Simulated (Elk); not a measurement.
**Pr: Fourier components of the all-electron density**

```
Pr
1.0
     0.00000    2.44000    2.44000
     2.44000    0.00000    2.44000
     2.44000    2.44000    0.00000
Pr
1
Cartesian
  0.0000 0.0000 0.0000
```

Conventional cell: a = 4.880 Å, b = 4.880 Å, c = 4.880 Å, α = 90.00°, β = 90.00°, γ = 90.00°. Around Pr (atom 1) lie 12 Pr at 3.45 Å.

The cell comes from COD entry 1539014, which wasn't checked; take it as a given geometry.

Where the f shell is localised, expect the real compound to differ from this run without U.

Runs of this kind can end on a higher state of the open shell or of the magnetic order, so this needn't be the ground state of the method.

Spin–orbit coupling is left out, though it moves levels of the heavy atoms by tenths of an eV or more.

Level of theory: Elk 11.2.3 with local patches, DFT, PBE, all-electron APW+lo, Dirac cores, scalar-relativistic bands.

Settings: a Γ-centred 12×12×12 k mesh, Fermi–Dirac smearing of 0.0544 eV, R·Kmax = 8 on the mean sphere radius, lmax = 10, spin-polarised from start moments Pr up, ending with a cell moment of 2.63 μB; no run of a second program bears this one out, and levels, gaps and moments can depend on Elk's basis and start.

|F| is in electrons for the cell listed above (1 atom), for atoms at rest (no thermal factor, no anomalous dispersion); h k l refer to that cell's reciprocal vectors, one member of each set of equal d and |F|.

| h k l | count | d (Å) | sin θ/λ (1/Å) | F modulus (e) |
| --- | --- | --- | --- | --- |
| 1 0 0 | 8 | 2.8175 | 0.177 | ? |
| 1 0 1 | 6 | 2.4400 | 0.205 | 46.89 |
| 1 0 -1 | 12 | 1.7253 | 0.290 | ? |
| 2 1 2 | 24 | 1.4714 | 0.340 | 38.83 |
| 0 2 0 | 8 | 1.4087 | 0.355 | 38.09 |
| 2 0 2 | 6 | 1.2200 | 0.410 | 35.45 |
| 0 2 -1 | 24 | 1.1195 | 0.447 | 33.91 |
| 2 -1 1 | 24 | 1.0912 | 0.458 | ? |
| 3 2 3 | 24 | 0.9961 | 0.502 | 31.76 |
| 3 0 0 | 8 | 0.9392 | 0.532 | 30.70 |
| 1 -2 -2 | 24 | 0.9392 | 0.532 | 30.63 |
| 4 2 2 | 12 | 0.8627 | 0.580 | 29.01 |
| 1 2 -2 | 48 | 0.8249 | 0.606 | 28.17 |
| 3 3 4 | 24 | 0.8133 | 0.615 | 27.94 |
| 3 0 3 | 6 | 0.8133 | 0.615 | 27.90 |
| 1 3 4 | 24 | 0.7716 | 0.648 | 26.88 |
| 0 4 1 | 24 | 0.7442 | 0.672 | 26.25 |
| 4 2 4 | 24 | 0.7357 | 0.680 | 25.98 |
| 0 0 4 | 8 | 0.7044 | 0.710 | 25.24 |
| 4 0 3 | 24 | 0.6833 | 0.732 | 24.57 |

Q: Fill in the row 2 -1 1.

A: |F| = 33.42 e.

Q: Fill in the row 1 0 0.

A: |F| = 48.75 e.

Q: Fill in the row 1 0 -1.

A: |F| = 41.62 e.

Q: What is F(000)?

A: The number of electrons in the cell, 59.

The Elk run behind this took 1.9 min of wall time on one thread of Arm Neoverse V1. Launch command: `OMP_NUM_THREADS=1 elk`. The host was shared with other jobs.
